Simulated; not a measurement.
A crystal relaxed with r2SCAN in a plane-wave code has space group I4/mcm (No. 140) and a = 8.244 Å, c = 12.221 Å.

```json
{"atom": "Cs", "site": "8h", "x": "0.6781", "y": "0.1781", "z": "0.0000"}
{"atom": "Cs", "site": "4a", "x": "0.0000", "y": "0.0000", "z": "0.2500"}
{"atom": "Zn", "site": "4b", "x": "0.5000", "y": "0.0000", "z": "0.2500"}
{"atom": "Xx", "site": "16l", "x": "0.6150", "y": "0.1150", "z": "0.3296"}
{"atom": "Xx", "site": "4c", "x": "0.5000", "y": "0.5000", "z": "0.0000"}
```

The r2SCAN gap is direct at Γ: 3.13 eV. With HSE06 the valence top lies at Γ and the conduction bottom at k = (-0.115, 0.115, 0.109), 3.706 eV higher; the smallest vertical gap, at Γ, is 3.707 eV. Least and direct gap differ so little that the kind isn't settled. Meshes: r2SCAN 4×4×4, HSE06 4×4×4. r2SCAN's ε∞ is 3.1 along all three axes, to this precision.

**Question.** Which element is Xx?
A. H
B. Br
C. I
D. F

**Answer.** A. Xx is H: Cs3ZnH5 (I4/mcm) from a database of computed structures. Around Cs lie 8 H at 3.03–3.23 Å; around Cs lie 10 H at 3.06–3.45 Å; around Zn lie 4 H at 1.66 Å; around H lie 1 Zn at 1.66 Å and 5 Cs at 3.19–3.45 Å; around H lie 6 Cs at 3.03–3.06 Å.

Calculated for a static, non-magnetic cell.

The runs are scalar-relativistic, without spin-orbit coupling.

Where an edge lies off the special points, it is a point of the mesh or the k point where a search put PBE's edge or least direct gap, reused for the other functionals, whose own edges may lie a little apart.

Coordinates of k points refer to the reciprocal vectors of the primitive cell of the runs.

For a response run the program warns that the ground state's bands aren't all converged, so ε∞ carries an extra error.

Cost: 7 timed runs behind this (inputs of 18 atoms) took 3.6 s to 2.6 min of wall time each (median 9.9 s), on one NVIDIA H100 GPU, with 4 threads of AMD EPYC 7R13 (Zen 3). Of these: PBE band structure, 3.6 s; r2SCAN single point, 4.5 s; PBE relaxation, 7.2 s; r2SCAN relaxation, 9.9 s; HSE06 single point, 2.6 min. The times give a sense of scale, and aren't a controlled comparison. The hosts were shared, so the times are rough. The program was a development build.
